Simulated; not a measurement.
Input and command of a calculation (plane waves; scalar-relativistic PAW potentials unless the input names others):

```yaml
crystal:
  lattice:
    - [5.627339226, -3.248945817, 0.0]
    - [-5.627339226, -3.2489458169, 0.0]
    - [0.0, 0.0, -6.5013322463]
  atoms:
    - { symbol: Pt, position: [0.3333333333, 0.6666666667, 0.0] }
    - { symbol: Pt, position: [0.6666666667, 0.3333333333, 0.0] }
    - { symbol: Pt, position: [1.0, 1.0, 0.0] }
    - { symbol: Se, position: [0.3333333333, 0.3333333333, 0.2009692703] }
    - { symbol: Se, position: [0.6666666667, 1.0, 0.2009692703] }
    - { symbol: Se, position: [0.0, 0.6666666667, 0.2009692703] }
    - { symbol: Se, position: [1.0, 0.3333333333, 0.7990307297] }
    - { symbol: Se, position: [0.3333333333, 0.0, 0.7990307297] }
    - { symbol: Se, position: [0.6666666667, 0.6666666667, 0.7990307297] }
basis:
  ecutwfc: 420
  ecutrho_ratio: 1
kpoints:
  mp_grid: { grid: [6, 6, 4] }
hamiltonian:
  xc: pbe
scf:
  occupations: { method: gaussian, width: 0.02 }
  max_iter: 100
output:
  forces: true
  eigenvalues: true
  stress: true
```

```bash
dft run input.yaml --threads 2 --pin off --max-ram 5120MiB --backend cpu --events-out ev --progress --plain --runs-dir out
```

Abridged log:
```
Basis set: ecut = 420 eV, 4665 PW (Γ), exchange–correlation on 64×64×64 points (8 copies of the dense FFT grid, shifted against one another)
Bands: 90, of which v1, the nominal top of the filled ones, is band 75 counted from 1 (74 counted from 0)
Symmetry: 36 space group operations
k-points: 24 of 144
SCF iter   1: F=—  HF=-70391.838623 eV  |F-HF|=—  |Δ(HF+E_count)|=         —  Δρ=4.18e-3  dr2=1.95e-2  ethr=1.77e-3  ⟨swp⟩=6.2  Hψ=7629  notcnv=0  defer=15
SCF iter   2: F=—  HF=-70391.848454 eV  |F-HF|=—  |Δ(HF+E_count)|=   9.83e-3  Δρ=2.13e-3  dr2=3.41e-3  ethr=1.30e-5  ⟨swp⟩=2.0  Hψ=4440  notcnv=0  defer=216
SCF iter   3: F=—  HF=-70391.852584 eV  |F-HF|=—  |Δ(HF+E_count)|=   4.13e-3  Δρ=1.17e-3  dr2=1.09e-3  ethr=2.27e-6  ⟨swp⟩=2.0  Hψ=3888  notcnv=0  defer=120
automatic band count: iteration 3 solves 86 bands in place of 90: the levels show a gap, and the empty bands left out lie too high to hold charge; the band table lists the bands solved (type scf.n_extra_bands for more)
SCF iter   4: F=—  HF=-70391.854483 eV  |F-HF|=—  |Δ(HF+E_count)|=   1.90e-3  Δρ=1.19e-4  dr2=1.40e-5  ethr=7.29e-7  ⟨swp⟩=2.0  Hψ=3888  notcnv=0  defer=120
SCF iter   5: F=—  HF=-70391.854721 eV  |F-HF|=—  |Δ(HF+E_count)|=   2.38e-4  Δρ=4.70e-5  dr2=2.25e-6  ethr=9.33e-9  ⟨swp⟩=2.5  Hψ=3756  notcnv=0  defer=120
SCF iter   6: F=—  HF=-70391.854728 eV  |F-HF|=—  |Δ(HF+E_count)|=   7.29e-6  Δρ=2.02e-5  dr2=3.54e-7  ethr=1.50e-9  ⟨swp⟩=2.0  Hψ=3744  notcnv=0  defer=120
SCF iter   7: F=-70391.854730 eV  HF=-70391.854730 eV  |F-HF|=1.39e-8  |Δ(HF+E_count)|=   1.82e-6  Δρ=4.13e-6  dr2=1.41e-8  ethr=6.67e-11  ⟨swp⟩=10.1  Hψ=9726  notcnv=0
SCF 1 converged in 7 iterations: F = -70391.854730 eV  dr2 = 1.41e-8
SCF converged after 7 iterations
Free energy (F): -70391.854730 eV
Harris-Foulkes:  -70391.854730 eV  (|F-HF|=1.39e-8)
Internal energy: -70391.854730 eV  (E = F + TS)
E sigma→0 (E₀):  -70391.854730 eV
Fermi energy:    8.774232 eV
--- Forces (eV/Å), atoms counted from 1 ---
  atom   1  Pt     0.00000000     0.00000000     0.00000000
  atom   2  Pt     0.00000000     0.00000000     0.00000000
  atom   3  Pt     0.00000000     0.00000000     0.00000000
  atom   4  Se     0.00000000     0.00000000     0.06241115
  atom   5  Se     0.00000000     0.00000000     0.06241115
  atom   6  Se     0.00000000     0.00000000     0.06241115
  atom   7  Se     0.00000000     0.00000000    -0.06241115
  atom   8  Se     0.00000000     0.00000000    -0.06241115
  atom   9  Se     0.00000000     0.00000000    -0.06241115
--- Stress (GPa, compression-positive) ---
       12.626151       0.000000       0.000000
        0.000000      12.626151       0.000000
        0.000000       0.000000      12.253034
  P = ⅓ Tr σ = 12.5018 GPa (125.018 kbar)
```

**Question.** What should be changed?

**Answer.** The fault is a density cutoff too low for products of the waves, which reach up to 4 times the waves' cutoff (basis.ecutrho_ratio: not typed → 1, the first being the value of the sound run). Setting it back cures it. The log, from which this was withheld above, says: «Warning: basis.ecutrho_ratio = 1 (ecutrho = 420 eV) is below the records' recommended 1680 eV» «settings of this run that can trade accuracy for cost: basis.ecutrho_ratio < 4. Do not mix this run's numbers with those of runs without the same settings; the input reference describes each key» The run converged all the same, with an energy at zero smearing 527 meV/atom below the reference's, pressure 12.50 GPa, largest force 0.062 eV/Å, gap on the mesh 0.95 eV, so convergence alone doesn't show that an input is right. A reference run on usual settings, whose relaxation ended at this geometry, converged, and the end of its own relaxation has pressure 0.00 GPa, largest force 0.001 eV/Å, gap on the mesh 0.93 eV.

Time: 13 s on 2 threads of Intel(R) Xeon(R) Platinum 8488C (Sapphire Rapids), with other jobs on the host, peak memory 0.88 GiB.